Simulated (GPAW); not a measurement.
# InCo3N (Pm-3m) in GPAW: further runs, part 2 of 3

GPAW 26.7.0.

## 3. Band structure, PBE, collinear spin, ferromagnetic start

The input, run.py:

```python
from ase.dft.bandgap import bandgap
from ase.io import read, write
from ase.units import Bohr, GPa
from gpaw import GPAW, PW
from gpaw.elf import elf_from_dft_calculation

atoms = read('InCo3N.xyz')
atoms.set_initial_magnetic_moments([0.0, 2.0, 2.0, 2.0, 0.0])

calc = GPAW(mode=PW(800),
            xc='PBE',
            kpts={'size': (5, 5, 5), 'gamma': True},
            occupations={'name': 'fermi-dirac', 'width': 0.05},
            nbands=42,
            convergence={'density': 1e-05, 'energy': 1e-05},
            maxiter=150,
            txt='gpaw.txt')
atoms.calc = calc
energy = atoms.get_potential_energy()
forces = atoms.get_forces()
stress = atoms.get_stress()
calc.write('gs.gpw')
write('result.traj', atoms)
print(f'Energy: {energy:.6f} eV')
print('Forces (eV/A):')
print(forces.round(4))
print('Stress (GPa):', (stress / GPa).round(3))
print('Moments:', calc.get_magnetic_moments().round(3))
print('Fermi level:', round(calc.get_fermi_level(), 4), 'eV')
print(f'Gap: {bandgap(calc)[0]:.4f} eV, direct: {bandgap(calc, direct=True)[0]:.4f} eV')

# fields on the real-space grid
write('density.cube', atoms, data=calc.get_pseudo_density() * Bohr**3)
write('potential.cube', atoms, data=calc.get_electrostatic_potential())
write('spin.cube', atoms, data=(calc.get_pseudo_density(spin=0) - calc.get_pseudo_density(spin=1)) * Bohr**3)
write('elf.cube', atoms, data=elf_from_dft_calculation(calc).data)

path = atoms.cell.bandpath('GXMGRX,MR', npoints=60, eps=1e-4)
bs_calc = calc.fixed_density(kpts=path, symmetry='off', nbands=59,
                             convergence={'bands': 'CBM+6.0', 'eigenstates': 1e-6}, txt='bands.txt')
bs = bs_calc.band_structure()
bs.write('bs.json')
print(f'Gap on the path: {bandgap(bs_calc)[0]:.4f} eV')
```

The input, InCo3N.xyz:

```xyz
5
Lattice="3.8271013967 0.0000000000 0.0000000000 0.0000000000 3.8271013967 0.0000000000 0.0000000000 0.0000000000 3.8271013967" Properties=species:S:1:pos:R:3 pbc="T T T"
In     0.0000000000      0.0000000000      0.0000000000
Co     0.0000000000      1.9135506984      1.9135506984
Co     1.9135506984      0.0000000000      1.9135506984
Co     1.9135506984      1.9135506984      0.0000000000
N      1.9135506984      1.9135506984      1.9135506984
```

Potentials or basis: GPAW PAW data sets (gpaw-data 1.2.1), pw.

Started as:

```
$ OMP_NUM_THREADS=1 python run.py
```

gpaw.txt:

```text
__  _  _
 | _ |_)|_||  |
 |__||  | ||/\| - 26.7.0

Input parameters:
  mode=PW(ecut=800.0),
  convergence={'density': 1e-05, 'energy': 1e-05},
  kpts=MonkhorstPack(size=(5, 5, 5), gamma=True),
  maxiter=150,
  nbands=42,
  occupations=Occupations(name='fermi-dirac', width=0.05),
  xc=XC(name='PBE')

Diagonalizing LCAO Hamiltonian
Converting LCAO to pw mode
   .--------.
  /|        |
 * |        |
 |Co   N    |
 | |  Co    |
 | .--------.
 |/    Co  /
 In-------*

Atoms  # Å, Bohr magnetons
|   | symbol |        x |        y |        z |    initial magnetic moments |
|---|--------|----------|----------|----------|-----------------------------|
| 0 |     In | 0.000000 | 0.000000 | 0.000000 | ( 0.0000,  0.0000,  0.0000) |
| 1 |     Co | 0.000000 | 1.913551 | 1.913551 | ( 0.0000,  0.0000,  2.0000) |
| 2 |     Co | 1.913551 | 0.000000 | 1.913551 | ( 0.0000,  0.0000,  2.0000) |
| 3 |     Co | 1.913551 | 1.913551 | 0.000000 | ( 0.0000,  0.0000,  2.0000) |
| 4 |      N | 1.913551 | 1.913551 | 1.913551 | ( 0.0000,  0.0000,  0.0000) |

Unit cell  # Å
| periodic |        x |        y |        z |  lengths |    angles |
|----------|----------|----------|----------|----------|-----------|
|      yes | 3.827101 | 0.000000 | 0.000000 | 3.827101 | 90.000000 |
|      yes | 0.000000 | 3.827101 | 0.000000 | 3.827101 | 90.000000 |
|      yes | 0.000000 | 0.000000 | 3.827101 | 3.827101 | 90.000000 |

Number of symmetries: 48
Symmetry operations  # r_c * U_cc + t_c -> r_c
|    | kind |            matrix            |
|----|------|------------------------------|
|  0 |  E   |  1, 0, 0,  0, 1, 0,  0, 0, 1 |
|  1 |  σ   |  1, 0, 0,  0, 1, 0,  0, 0,-1 |
|  2 |  σ   |  1, 0, 0,  0, 0, 1,  0, 1, 0 |
|  3 |  C4  |  1, 0, 0,  0, 0, 1,  0,-1, 0 |
|  4 |  C4  |  1, 0, 0,  0, 0,-1,  0, 1, 0 |
|  5 |  σ   |  1, 0, 0,  0, 0,-1,  0,-1, 0 |
|  6 |  σ   |  1, 0, 0,  0,-1, 0,  0, 0, 1 |
|  7 |  C2  |  1, 0, 0,  0,-1, 0,  0, 0,-1 |
|  8 |  σ   |  0, 1, 0,  1, 0, 0,  0, 0, 1 |
|  9 |  C2  |  0, 1, 0,  1, 0, 0,  0, 0,-1 |
| 10 |  C3  |  0, 1, 0,  0, 0, 1,  1, 0, 0 |
| 11 |  S6  |  0, 1, 0,  0, 0, 1, -1, 0, 0 |
| 12 |  S6  |  0, 1, 0,  0, 0,-1,  1, 0, 0 |
| 13 |  C3  |  0, 1, 0,  0, 0,-1, -1, 0, 0 |
| 14 |  C4  |  0, 1, 0, -1, 0, 0,  0, 0, 1 |
[... 179 lines left out ...]
xc functional:
  name: PBE with 2 nearest neighbor stencil

convergence criteria:
- Maximum integral of absolute [dens]ity change: 1e-05 electrons / valence electron
- Maximum [total energy] change in last 3 cyles: 1e-05 eV / valence electron
- Maximum integral of absolute [eigenst]ate change: 4e-08 eV^2 / valence electron
maximum number of iterations: 150

SCF iterations
|iter     | |      energy | eigst |  dens |  magmom |
|---------|-|-------------|-------|-------|---------|
|iter:   1| |  -36.865925 | +0.51 |       |  +6.0105|
|iter:   2| |  -36.605707 | -1.51 | -0.90 |  +5.8797|
|iter:   3| |  -36.187052 | -1.68 | -0.96 |  +4.8168|
|iter:   4| |  -36.070706 | -2.19 | -1.16 |  +4.1913|
|iter:   5| |  -36.149875 | -2.64 | -1.42 |  +3.3066|
|iter:   6| |  -36.163025 | -3.58 | -1.95 |  +3.0043|
|iter:   7| |  -36.165639 | -4.01 | -2.28 |  +2.8394|
|iter:   8| |  -36.166121 | -4.68 | -2.64 |  +2.8145|
|iter:   9| |  -36.166148 | -5.39 | -3.14 |  +2.7984|
|iter:  10| |  -36.166135c| -5.87 | -3.47 |  +2.7793|
|iter:  11| |  -36.166110c| -6.63 | -3.97 |  +2.7739|
|iter:  12| |  -36.166114c| -7.60c| -4.49 |  +2.7746|
|iter:  13| |  -36.166116c| -7.79c| -4.86 |  +2.7750|
|iter:  14| |  -36.166116c| -8.39c| -5.62c|  +2.7750|

Converged in 14 steps
Energy contributions relative to reference atoms: (reference = -275165.270882)

Energy contributions:
  Kinetic:          68.625072
  Coulomb:         -57.402962
  Zero:              0.003344
  External:          0.000000
  Xc:              -47.377255
  Entropy:          -0.028629
  Spinorbit:         0.000000
  ----------------------------
  Free energy:     -36.180431
  Extrapolated:    -36.166116

dipole moment: (-23.104383, -23.104383, -23.104383)  # |e|*Ang

Total magnetic moment: (0.000000, 0.000000, 2.775044)

Local magnetic moments
|        x |        y |         z |
|----------|----------|-----------|
| 0.000000 | 0.000000 | -0.026263 |  # In   0
| 0.000000 | 0.000000 |  0.926626 |  # Co   1
| 0.000000 | 0.000000 |  0.926626 |  # Co   2
| 0.000000 | 0.000000 |  0.926626 |  # Co   3
| 0.000000 | 0.000000 |  0.058111 |  # N    4

Fermi level: 11.326
Eigenvalues  # (at kpt = [0.000, 0.000, 0.000])
| band index |      eig [eV] | occ [0-1] |      eig [eV] | occ [0-1] |
|------------|---------------|-----------|---------------|-----------|
|          0 |        -6.278 |     1.000 |        -6.106 |     1.000 |
|        ... |               |           |               |           |
|         14 |         8.164 |     1.000 |         8.865 |     1.000 |
|         15 |         9.723 |     1.000 |        10.328 |     1.000 |
|         16 |         9.723 |     1.000 |        10.328 |     1.000 |
|         17 |        10.036 |     1.000 |        10.635 |     1.000 |
|         18 |        10.036 |     1.000 |        10.635 |     1.000 |
|         19 |        10.036 |     1.000 |        10.635 |     1.000 |
[... 8 lines left out ...]
|         28 |        16.949 |     0.000 |        17.383 |     0.000 |
|         29 |        16.949 |     0.000 |        17.383 |     0.000 |
|        ... |               |           |               |           |
|         41 |        28.208 |     0.000 |        28.401 |     0.000 |

No gap
No difference between direct/indirect transitions

Forces  # eV/Ang
|        x |        y |        z |
|----------|----------|----------|
| -0.00000 | -0.00000 | -0.00000 |  # In   0
|  0.00000 | -0.00000 | -0.00000 |  # Co   1
| -0.00000 |  0.00000 |  0.00000 |  # Co   2
|  0.00000 |  0.00000 |  0.00000 |  # Co   3
| -0.00000 | -0.00000 | -0.00000 |  # N    4

Stress tensor  # eV/Ang^3
|         x |         y |         z |
|-----------|-----------|-----------|
| -0.025208 |  0.000000 |  0.000000 |
|  0.000000 | -0.025208 |  0.000000 |
|  0.000000 |  0.000000 | -0.025208 |

# Writing to gs.gpw (mode='')
```

stdout:

```text
Energy: -36.166116 eV
Forces (eV/A):
[[-0. -0. -0.]
 [ 0. -0. -0.]
 [-0.  0.  0.]
 [ 0.  0.  0.]
 [-0. -0. -0.]]
Stress (GPa): [-4.039 -4.039 -4.039  0.     0.     0.   ]
Moments: [-0.026  0.927  0.927  0.927  0.058]
Fermi level: 11.3261 eV
Gap: 0.0000 eV, direct: 0.0000 eV
Gap on the path: 0.0000 eV
```

Wall time 3.6 min (1 thread of Arm Neoverse V2, shared host); peak memory 0.65 GiB.

Results:

| Property | Result |
| --- | --- |
| Free energy | -36.1804 eV |
| Pressure | 4.0 GPa |
| Band gap along the path | none (metal or under the smearing width) |
| Net moment | 2.78 μB per cell |
| Site moments | In -0.03; Co +0.93; N +0.06 μB |

Levels at the corners of the path, in eV from the Fermi level:
Spin up:
```csv
point,band 22,band 23,band 24,band 25,band 26,band 27
Γ,-0.98,-0.98,-0.63,1.29,2.43,2.43
X,-0.98,-0.90,-0.90,1.47,1.81,4.25
M,-0.57,-0.46,-0.46,-0.23,3.46,3.56
Γ,-0.98,-0.98,-0.63,1.29,2.43,2.43
R,-0.89,-0.89,-0.89,0.84,0.84,0.84
X,-0.98,-0.90,-0.90,1.47,1.81,4.25
M,-0.57,-0.46,-0.46,-0.23,3.46,3.56
R,-0.89,-0.89,-0.89,0.84,0.84,0.84
```
Spin down:
```tsv
point	band 19	band 20	band 21	band 22	band 23	band 24
Γ	-0.69	-0.69	0.37	0.37	0.37	0.52
X	-0.79	-0.79	-0.19	0.21	0.21	0.37
M	-0.61	-0.52	-0.49	-0.09	0.72	0.72
Γ	-0.69	-0.69	0.37	0.37	0.37	0.52
R	-1.39	-0.44	-0.44	0.34	0.34	0.34
X	-0.79	-0.79	-0.19	0.21	0.21	0.37
M	-0.61	-0.52	-0.49	-0.09	0.72	0.72
R	-1.39	-0.44	-0.44	0.34	0.34	0.34
```

Caveat: spin-orbit coupling is left out, which moves the levels of the heavy elements.

## 4. Band structure, PBEsol, collinear spin, ferromagnetic start

run.py, as its differences from that of step 3:

```diff
@@ -3,6 +3,8 @@
 from ase.units import Bohr, GPa
-from gpaw import GPAW, PW
+from gpaw import GPAW, PW, setup_paths
 from gpaw.elf import elf_from_dft_calculation
 
-atoms = read('InCo3N.xyz')
+setup_paths.insert(0, '.')
+
+atoms = read('POSCAR')
 atoms.set_initial_magnetic_moments([0.0, 2.0, 2.0, 2.0, 0.0])
@@ -10,3 +12,3 @@
 calc = GPAW(mode=PW(800),
-            xc='PBE',
+            xc='PBEsol',
             kpts={'size': (5, 5, 5), 'gamma': True},
```

The input, POSCAR:

```
InCo3N
1.0
    3.8271013967      0.0000000000      0.0000000000
    0.0000000000      3.8271013967      0.0000000000
    0.0000000000      0.0000000000      3.8271013967
In Co N
1 3 1
Direct
    0.0000000000      0.0000000000      0.0000000000
    0.0000000000      0.5000000000      0.5000000000
    0.5000000000      0.0000000000      0.5000000000
    0.5000000000      0.5000000000      0.0000000000
    0.5000000000      0.5000000000      0.5000000000
```

Potentials or basis: PAW data sets generated in the run's folder for this functional, pw.

Started as:

```
$ gpaw-setup -f PBEsol Co In N
$ OMP_NUM_THREADS=1 python run.py
```

Wall time 3.7 min (1 thread of Arm Neoverse V2, shared host); peak memory 0.65 GiB.

Results (log left out):

| Property | Result |
| --- | --- |
| Free energy | -39.4368 eV |
| Pressure | -5.2 GPa |
| Band gap along the path | none (metal or under the smearing width) |
| Net moment | 2.61 μB per cell |
| Site moments | In -0.03; Co +0.87; N +0.05 μB |

Levels at the corners of the path, in eV from the Fermi level:
Spin up:
| point | band 22 | band 23 | band 24 | band 25 | band 26 | band 27 |
| --- | --- | --- | --- | --- | --- | --- |
| Γ | -0.89 | -0.89 | -0.56 | 1.30 | 2.41 | 2.41 |
| X | -0.89 | -0.83 | -0.83 | 1.48 | 1.80 | 4.25 |
| M | -0.55 | -0.38 | -0.38 | -0.16 | 3.45 | 3.56 |
| Γ | -0.89 | -0.89 | -0.56 | 1.30 | 2.41 | 2.41 |
| R | -0.82 | -0.82 | -0.82 | 0.89 | 0.89 | 0.89 |
| X | -0.89 | -0.83 | -0.83 | 1.48 | 1.80 | 4.25 |
| M | -0.55 | -0.38 | -0.38 | -0.16 | 3.45 | 3.56 |
| R | -0.82 | -0.82 | -0.82 | 0.89 | 0.89 | 0.89 |
Spin down:
```
point  band 18  band 19  band 20  band 21  band 22  band 23  band 24  band 25
    Γ    -0.66    -0.66    -0.66     0.32     0.32     0.32     0.49     1.87
    X    -0.89    -0.80    -0.80    -0.22     0.17     0.17     0.32     2.00
    M    -1.12    -0.64    -0.57    -0.45    -0.06     0.68     0.68     0.76
    Γ    -0.66    -0.66    -0.66     0.32     0.32     0.32     0.49     1.87
    R    -1.43    -1.43    -0.40    -0.40     0.30     0.30     0.30     1.74
    X    -0.89    -0.80    -0.80    -0.22     0.17     0.17     0.32     2.00
    M    -1.12    -0.64    -0.57    -0.45    -0.06     0.68     0.68     0.76
    R    -1.43    -1.43    -0.40    -0.40     0.30     0.30     0.30     1.74
```

Caveat: spin-orbit coupling is left out, which moves the levels of the heavy elements.

(Part 2 of 3 ends here.)
